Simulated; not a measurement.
Input file:

```yaml
crystal:
  lattice:
    - [0.1558, 3.7147394, 3.7147394]
    - [3.8705394, 0.0, 3.8705394]
    - [3.8705394, 3.8705394, 0.0]
  atoms:
    - { symbol: Na, position: [0.5064857461, 0.4978380846, 0.4978380846] }
    - { symbol: Na, position: [0.7849677017, 0.7383440994, 0.7383440994] }
    - { symbol: Au, position: [0.1128873934, 0.1358117923, 0.1411436282] }
    - { symbol: Au, position: [0.619884372, 0.1267052093, 0.1267052093] }
    - { symbol: Au, position: [0.1128873934, 0.1411436282, 0.6101571861] }
    - { symbol: Au, position: [0.1128873934, 0.6101571861, 0.1358117923] }
basis:
  ecutwfc: 420
kpoints:
  mp_grid: { grid: [8, 9, 9] }
hamiltonian:
  xc: pbe
scf:
  occupations: { method: gaussian, width: 0.1 }
output:
  forces: true
  stress: true
  eigenvalues: true
```

It can be run as
```bash
dft run input.yaml --threads 1 --pin off --backend cpu --events-out ev --progress --plain --runs-dir out  # memory cap (--max-ram) not shown
```

The calculation used DFT PBE, scalar-relativistic, plane waves, PAW.

From the run's log, abridged:

```
Warning: crystal.symmetry: narrowed to the stabiliser of the k-point mesh — unitary ops 3 → 1; excluded 2 operations that carry a point of the 8×9×9 mesh (shift [0, 0, 0]) off the mesh (the run samples exactly the mesh kpoints.mp_grid names, as under crystal.symmetry.detect: false, and its converged state has the mesh's symmetry, not the crystal's; ε∞, the Born charges and the force constants of a linear response (`dielectric:` by the response, `phonons.method: dfpt`) are averaged over those of the crystal's operations that the state keeps within a tolerance, where `mesh_tensors`, `unaveraged_element` or `gamma_mean_max_change_ev_ang2` stands beside them; a row that `dielectric.field_directi ...
Pseudopotentials: kind: paw
Pseudopotential: Na, paw, valence charge 9, recommended cutoff 420 eV (normal)
Pseudopotential: Au, paw, valence charge 19, recommended cutoff 420 eV (normal)
Functional definition: PBE
Crystal: 6 atoms, lattice volume = 108.968 Å³
Basis set: ecut = 420 eV, 2109 PW (Γ), exchange–correlation on 72×80×80 points (8 copies of the dense FFT grid, shifted against one another)
Bands: 57, of which v1, the nominal top of the filled ones, is band 47 counted from 1 (46 counted from 0)
Symmetry: 1 space group operations
k-points: 325 of 648 (time reversal used)
Initial density: superposition of atomic densities (neutral atoms: chi_scale 0, normalization atom), corrected by the library's trained network
Initial wavefunctions: pseudopotential atomic-orbital guess
Functional: x = pbe(κ = 0.804, μ = 0.21951497), c = pbe(β = 0.06672455)
SCF iter   1: F=—  HF=-55571.185863 eV  |F-HF|=—  |Δ(HF+E_count)|=         —  Δρ=2.24e-3  dr2=3.87e-3  ethr=1.77e-3  ⟨swp⟩=5.9  Hψ=64914  notcnv=0  defer=549
SCF iter   2: F=—  HF=-55571.190034 eV  |F-HF|=—  |Δ(HF+E_count)|=   4.17e-3  Δρ=1.69e-3  dr2=3.71e-3  ethr=4.12e-6  ⟨swp⟩=2.2  Hψ=36179  notcnv=0  defer=669
SCF iter   3: F=—  HF=-55571.188975 eV  |F-HF|=—  |Δ(HF+E_count)|=   1.06e-3  Δρ=3.08e-4  dr2=1.37e-4  ethr=3.94e-6  ⟨swp⟩=2.0  Hψ=29278  notcnv=0  defer=669
SCF iter   4: F=—  HF=-55571.188974 eV  |F-HF|=—  |Δ(HF+E_count)|=   6.19e-7  Δρ=1.09e-4  dr2=2.40e-5  ethr=1.46e-7  ⟨swp⟩=2.0  Hψ=25675  notcnv=0  defer=669
SCF iter   5: F=—  HF=-55571.188967 eV  |F-HF|=—  |Δ(HF+E_count)|=   7.41e-6  Δρ=2.63e-5  dr2=7.61e-7  ethr=2.55e-8  ⟨swp⟩=2.0  Hψ=24676  notcnv=0  defer=669
SCF iter   6: F=-55571.188967 eV  HF=-55571.188967 eV  |F-HF|=1.32e-9  |Δ(HF+E_count)|=   3.76e-7  Δρ=8.37e-6  dr2=9.95e-8  ethr=1.06e-10  ⟨swp⟩=10.5  Hψ=90537  notcnv=0
SCF 1 converged in 6 iterations: F = -55571.188967 eV  dr2 = 9.95e-8
SCF converged after 6 iterations
Free energy (F): -55571.188967 eV
Harris-Foulkes:  -55571.188967 eV  (|F-HF|=1.32e-9)
Internal energy: -55571.182547 eV  (E = F + TS)
E sigma→0 (E₀):  -55571.185757 eV
Entropy (-TS):   -0.006420 eV (-1.070 meV/atom)
Fermi energy:    14.722477 eV
--- Per-component energies (eV) ---
  E_band       = -1545.381609
  E_kinetic    = 2674.055446
  E_local      = -11576.771244  (includes V_loc(G=0)·N_el)
  E_nonlocal   = 521.392001
  E_hartree    = 4785.164054
  E_xc         = -997.188154
  E_vxc        = -1210.695107  (∫ρ·V_xc dr)
  E_paw        = -39351.217706  (= ΣΔE_a)
  E_vpaw       = -1523.693561  (= ΣTr[D̂ρ^β])
  E_aug_tail   = 0.005702  (compensation charges beyond the density's cutoff)
  E_ewald      = -11626.622646
  E_smearing   = -0.006420  (= −TS)
--- Forces (eV/Å), atoms counted from 1 ---
  atom   1  Na     0.16814525    -0.16946268    -0.16948732
  atom   2  Na     0.27043179    -0.26989418    -0.26990184
  atom   3  Au    -2.39670530    -1.36715978    -1.34204139
  atom   4  Au    -0.74926809     0.75135864     0.75136516
  atom   5  Au     1.34111061     2.39645343    -1.36651605
  atom   6  Au     1.36596816    -1.34100023     2.39689420
--- Stress (GPa, compression-positive) ---
       17.365918      -1.746339      -1.746234
       -1.746339      17.566270       1.977598
       -1.746234       1.977598      17.566008
  P = ⅓ Tr σ = 17.4994 GPa (174.994 kbar)
--- Band table (eV; the first three rows and the last of 325) ---
  k-point 0: bands = ["-91.1638", "-91.1199", "-91.1085", "-91.0998", "-42.9958", "-42.7169", "-42.7125", "-42.6834", "-42.5899", "-42.5878", "-42.4509", "-42.4507", "-42.4439", "-42.4384", "-42.4339", "-42.4300", "-37.4268", "-37.4156", "-9.4068", "-9.3608", "-9.3604", "-9.3361", "-9.3356", "-9.3312", "4.9599", "7.4582", "7.4591", "7.6547", "7.7256", "8.4698", "8.4718", "8.9651", "8.9692", "9.0847", "11.3266", "11.3637", "11.3682", "11.4168", "11.4229", "11.6640", "11.6688", "11.6741", "13.2010", "13.5185", "13.5254", "14.6966", "15.4348", "15.4367", "16.1078", "17.9262", "17.9272", "18.6715", "18.6752", "19.5717", "20.9233", "22.1451", "22.6558"]
  k-point 1: bands = ["-91.1635", "-91.1199", "-91.1086", "-91.0999", "-42.9889", "-42.7151", "-42.7109", "-42.6803", "-42.5884", "-42.5865", "-42.4606", "-42.4517", "-42.4453", "-42.4409", "-42.4359", "-42.4304", "-37.4267", "-37.4157", "-9.4068", "-9.3612", "-9.3608", "-9.3359", "-9.3355", "-9.3309", "5.0565", "7.4940", "7.5117", "7.7271", "7.7883", "8.5037", "8.5113", "8.9690", "9.0284", "9.1294", "11.2514", "11.2641", "11.2849", "11.3602", "11.4128", "11.6027", "11.6279", "11.6687", "12.9309", "13.1976", "13.4978", "14.1149", "15.2564", "15.6628", "16.2607", "17.7865", "17.8909", "18.8515", "19.2528", "19.9759", "21.1603", "21.8516", "22.8749"]
  k-point 2: bands = ["-91.1630", "-91.1199", "-91.1091", "-91.1000", "-42.9707", "-42.7101", "-42.7067", "-42.6713", "-42.5845", "-42.5819", "-42.4859", "-42.4585", "-42.4527", "-42.4449", "-42.4388", "-42.4307", "-37.4264", "-37.4160", "-9.4069", "-9.3627", "-9.3618", "-9.3354", "-9.3348", "-9.3302", "5.3188", "7.6038", "7.6463", "7.8997", "7.9843", "8.6149", "8.6446", "8.9797", "9.2115", "9.2733", "10.8208", "11.0038", "11.0343", "11.3284", "11.4013", "11.4920", "11.5319", "11.6604", "12.3469", "12.5173", "12.7374", "13.4854", "15.2524", "16.0607", "16.5300", "17.5195", "17.7926", "19.3309", "19.8551", "20.9088", "21.5646", "22.2255", "23.6226"]
  k-point 324: bands = ["-91.1604", "-91.1210", "-91.1099", "-91.1006", "-42.8745", "-42.7478", "-42.6427", "-42.6199", "-42.5859", "-42.5642", "-42.5387", "-42.5252", "-42.4873", "-42.4704", "-42.4460", "-42.4401", "-37.4249", "-37.4174", "-9.4075", "-9.3727", "-9.3539", "-9.3480", "-9.3269", "-9.3245", "6.8130", "7.5399", "8.5325", "8.6537", "8.8537", "9.1974", "9.3863", "9.4763", "9.6478", "9.7735", "9.9508", "10.0768", "10.1737", "10.4595", "10.5016", "10.7050", "10.8066", "10.9156", "11.3644", "11.4711", "11.7010", "11.8106", "14.2272", "15.1813", "16.4863", "16.5351", "21.2578", "21.5670", "22.2758", "23.3306", "23.7185", "24.0116", "24.6008"]
```

The run converged.

Spin–orbit coupling is left out, which can shift energies with elements as heavy as these.

Timing: the PBE single point behind this (6 atoms in its input) needed 2.2 min (wall time) on one thread (processor not recorded). The program was a development build.
